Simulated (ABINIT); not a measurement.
Set up this calculation in ABINIT 10.8.3 (patched build), as the native input.

```yaml
Task: band structure
Functional: r2SCAN
Potentials_or_basis: unnamed-code PAW PBE default generated set, frozen core
Cutoff: 490 eV
k_mesh: 10 × 10 × 10
Occupations: fermi-dirac, width 0.05 eV
Spin: no spin polarisation
Fine-grid_cutoff: 979.61 eV
```

The system is TaC.

```
CELL_PARAMETERS angstrom
0.00000 2.22300 2.22300
2.22300 0.00000 2.22300
2.22300 2.22300 0.00000
ATOMIC_POSITIONS crystal
Ta 0.00000 0.00000 0.00000
C 0.50000 0.50000 0.50000
```

The input as run:

run.abi

```
# Datasets: ground state, then fixed potential
ndtset 2

# Pseudopotentials
pp_dirpath "./"
pseudos "Ta.GGA_PBE-dft.xml, C.GGA_PBE-dft.xml"

# Structure
acell 3*1.0 Angstrom
rprim
     0.0000000000     2.2230000000     2.2230000000
     2.2230000000     0.0000000000     2.2230000000
     2.2230000000     2.2230000000     0.0000000000
ntypat 2
znucl 73 6
natom 2
typat 1 2
xcart
     0.0000000000     0.0000000000     0.0000000000
     2.2230000000     2.2230000000     2.2230000000 Angstrom

# Plane-wave basis
ecut 489.804952 eV
pawecutdg 36.0
pawovlp 30

# Exchange and correlation
ixc -497498
usekden 1
pawxcdev 0

# Bands and occupations
occopt 3
tsmear 0.00183747

# SCF cycle
nstep 100

# Output
iomode 3
prtwf 0
prteig 0
prtebands 0
enunit 1
prtden1 1
prtkden1 1
prtvha1 1
prtvclmb1 1
prtpot1 1

# Dataset 1
kptopt1 1
ngkpt1 10 10 10
nshiftk1 1
shiftk1 0.0 0.0 0.0
nband1 13
tolvrs1 1.0e-7

# Dataset 2: bands along G-X-W-K-G-L-U-W-L-K
iscf2 -2
getden2 1
getkden2 1
nband2 19
nbdbuf2 4
tolwfr2 1.0e-11
kptopt2 -9
ndivsm2 6
prteig2 1
prtvol2 -3
kptbounds2
     0.0000000000     0.0000000000     0.0000000000
     0.5000000000     0.0000000000     0.5000000000
     0.5000000000     0.2500000000     0.7500000000
     0.3750000000     0.3750000000     0.7500000000
     0.0000000000     0.0000000000     0.0000000000
     0.5000000000     0.5000000000     0.5000000000
     0.6250000000     0.2500000000     0.6250000000
     0.5000000000     0.2500000000     0.7500000000
     0.5000000000     0.5000000000     0.5000000000
     0.3750000000     0.3750000000     0.7500000000
```

Potentials or basis: unnamed-code PAW PBE default generated set, frozen core.

Run with:

```console
$ mpirun --bind-to none -np 4 abinit run.abi > log 2>&1
```

Results of the run:

| Quantity | Value |
| --- | --- |
| Pressure | 3.2 GPa |
| Band gap on the k mesh | none (metal or under the smearing width) |

Caveat: the PAW data sets were made with another functional, which shifts forces and pressure a little; spin-orbit coupling is left out, which moves the levels of the heavy elements; the atomic spheres overlap.

It took 89 s on 4 MPI ranks on Intel(R) Xeon(R) Platinum 8259CL CPU @ 2.50GHz (Skylake/Cascade Lake), on a shared host, peak memory 0.92 GiB a rank.
